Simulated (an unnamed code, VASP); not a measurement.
**TePt: VASP beside the unnamed code**

Contents of INCAR:

```
ALGO = Normal
EDIFF = 1E-7
ENCUT = 520
GGA = PE
ISIF = 2
ISMEAR = -1
LASPH = True
LCHARG = False
LREAL = False
LWAVE = False
NBANDS = 24
NELM = 100
PREC = Accurate
SIGMA = 0.05
```

File KPOINTS:

```
k-points
0
Gamma
  8 8 8
```

The input POSCAR:

```
TePt
1.0
    2.0076423551      1.1591128541      6.7486887082
   -2.0076423551      1.1591128541      6.7486887082
    0.0000000000     -2.3182257083      6.7486887082
Pt Te
2 2
Direct
    0.1296666667      0.1296666667      0.1296666667
    0.8703333333      0.8703333333      0.8703333333
    0.4020000000      0.4020000000      0.4020000000
    0.5980000000      0.5980000000      0.5980000000
```

File input.yaml:

```yaml
crystal:
  lattice:
    - [2.0076423551, 1.1591128541, 6.7486887082]
    - [-2.0076423551, 1.1591128541, 6.7486887082]
    - [0.0, -2.3182257083, 6.7486887082]
  atoms:
    - { symbol: Pt, position: [0.1296666667, 0.1296666667, 0.1296666667] }
    - { symbol: Pt, position: [0.8703333333, 0.8703333333, 0.8703333333] }
    - { symbol: Te, position: [0.402, 0.402, 0.402] }
    - { symbol: Te, position: [0.598, 0.598, 0.598] }
hamiltonian:
  xc: pbe
  pseudopotentials: { kind: paw }
kpoints:
  mp_grid: { grid: [8, 8, 8] }
scf:
  occupations: { method: fermi_dirac, width: 0.05 }
output:
  forces: true
  stress: true
  eigenvalues: true
  write_density: true
  write_potential: true
  elf: true
  volumetric_format: npy
```

Change from the starting cell: volume scaled by 1.04.

Alike in both runs: task single point; functional PBE; k mesh 8 × 8 × 8; occupations fermi-dirac, width 0.05 eV; no spin polarisation.

|  | VASP | unnamed code |
| --- | --- | --- |
| version | VASP 6.6.1 | unnamed code |
| potentials or method | VASP PAW PBE potentials, release 64 (Pt, Te) | unnamed-code PAW |
| plane-wave cutoff (eV) | 520 | 420 |
| valence electrons in the cell | 32 | 68 |

|  | VASP | unnamed code | unnamed code less VASP |
| --- | --- | --- | --- |
| gap on the k mesh at the Fermi level (eV) | none | none | - |
| pressure (GPa) | -0.2 | 0.0 | +0.28 |
| largest component of the traceless stress (GPa) | 0.18 | 0.13 | -0.053 |
| rms of the force components (eV/Å) | 0.056 | 0.053 | -0.0029 |

Atom by atom the forces differ by 0.009 eV/Å (rms over components). A gap of «none» marks a metal or a gap that the smearing closes. The two sets of potentials don't hold the same shells in valence.

Spin-orbit coupling is left out, which matters for the levels of Pt, Te.

Time and hardware:

- unnamed code: 16 s of wall time on 1 thread of an Intel Xeon at 2.3 GHz, started by `dft run input.yaml --threads 1 --pin off --max-ram 3584MiB --backend cpu --events-out ev --progress --plain --runs-dir out`.

Each time is that of a single run on a shared host, so it is rough. A time includes anything else that the run computed. The unnamed code was a development build.
